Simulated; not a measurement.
A plane-wave DFT run (scalar-relativistic PAW potentials unless the input names others): input and command.

```yaml
crystal:
  lattice:
    - [2.0984563895, 1.2115443614, 5.9163452923]
    - [-2.0984563895, 1.2115443614, 5.9163452923]
    - [0.0, -2.4230887228, 5.9163452923]
  atoms:
    - { symbol: Ga, position: [0.435372, 0.435372, 0.435372] }
    - { symbol: Ga, position: [0.564628, 0.564628, 0.564628] }
    - { symbol: P, position: [0.057389, 0.057389, 0.057389] }
    - { symbol: P, position: [0.942611, 0.942611, 0.942611] }
basis:
  ecutwfc: 420
kpoints:
  mp_grid: { grid: [12, 12, 12] }
hamiltonian:
  xc: gga
scf:
  occupations: { method: gaussian, width: 0.05 }
  max_iter: 60
output:
  forces: true
  eigenvalues: true
  stress: true
```

```bash
dft run input.yaml --threads 1 --pin off --max-ram 2560MiB --backend cpu --events-out ev --progress --plain --runs-dir out
```

Q: What will the program do with this input?

A: The program refuses it, because of an unknown functional (hamiltonian.xc: "lda" → "gga"). With the sound run's settings it is accepted.

Abridged log:
```
Error: YAML parse error: error: line 16 column 7: hamiltonian.xc: unknown variant `gga`, expected one of `lda`, `lda-pw`, `pw92`, `pbe`, `pbesol`, `rpbe`, `revpbe`, `blyp`, `pbe0`, `revpbe0`, `b3lyp`, `b3lyp5`, `hse06`, `wpbeh`, `hiss`, `lc_wpbe`, `cam_b3lyp`, `hf`, `r2scan`, `r2scanh`, `r2scan0`, `r2scan50`
  --> <input>:16:7
   |
14 |   mp_grid: { grid: [12, 12, 12] }
15 | hamiltonian:
16 |   xc: gga
   |       ^ hamiltonian.xc: unknown variant `gga`, expected one of `lda`, `lda-pw`, `pw92`, `pbe`, `pbesol`, `rpbe`, `revpbe`, `blyp`, `pbe0`, `revpbe0`, `b3lyp`, `b3lyp5`, `hse06`, `wpbeh`, `hiss`, `lc_wpbe`, `cam_b3lyp`, `hf`, `r2scan`, `r2scanh`, `r2scan0`, `r2scan50`
17 | scf:
18 |   occupations: { method: gaussian, width: 0.05 }
   |
```